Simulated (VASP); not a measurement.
Input of a VASP 6.6.1 run:

File INCAR:

```
ALGO = Fast
EDIFF = 1E-6
ENCUT = 520
GGA = PE
ISIF = 2
ISMEAR = 0
LASPH = T
LCHARG = T
LELF = T
LREAL = F
LVHAR = T
LWAVE = F
NELM = 100
PREC = Accurate
SIGMA = 0.012
```

KPOINTS

```
k-points
0
Gamma
  7 7 2
```

Contents of POSCAR:

```
HgI2
1.0
    2.3668000000     -3.7041500000      0.0000000000
    2.3668000000      3.7041500000      0.0000000000
    0.0000000000      0.0000000000     13.9430000000
Hg I
2 4
Direct
    0.3414000000      0.6586000000      0.5039000000
    0.6586000000      0.3414000000      0.0039000000
    0.5931000000      0.4069000000      0.3711000000
    0.4069000000      0.5931000000      0.8711000000
    0.0894000000      0.9106000000      0.6368000000
    0.9106000000      0.0894000000      0.1368000000
```

Potentials or basis: VASP PAW PBE potentials, release 64 (Hg, I).

Launch:

```sh
$ cat potpaw_PBE.64/Hg/POTCAR potpaw_PBE.64/I/POTCAR > POTCAR
$ mpirun -np 1 vasp_std > vasp.out
```

Task: What does it give for the largest force?

Result: 0.370 eV/Å.

Task: Estimate the band gap on the k mesh.

Result: 2.09 eV, indirect (least direct gap 2.27 eV).

Task: What does it give for the pressure?

Result: 1.9 GPa.

Stress tensor (GPa, compression positive):
```
1.16 0.00 0.00
0.00 2.38 0.00
0.00 0.00 2.02
```

Caveat: spin-orbit coupling is left out, which moves the levels of the heavy elements; an odd mesh through Γ misses points on the zone boundary, where band edges often lie; this functional lacks dispersion, which binds the layers, so the pressure and a relaxed spacing across them are unreliable.

Run time: the PBE single point behind this (6 atoms in its input) took 2.8 min of wall time on one MPI rank of Intel Xeon Platinum 8488C (Sapphire Rapids). The host was shared with other jobs.
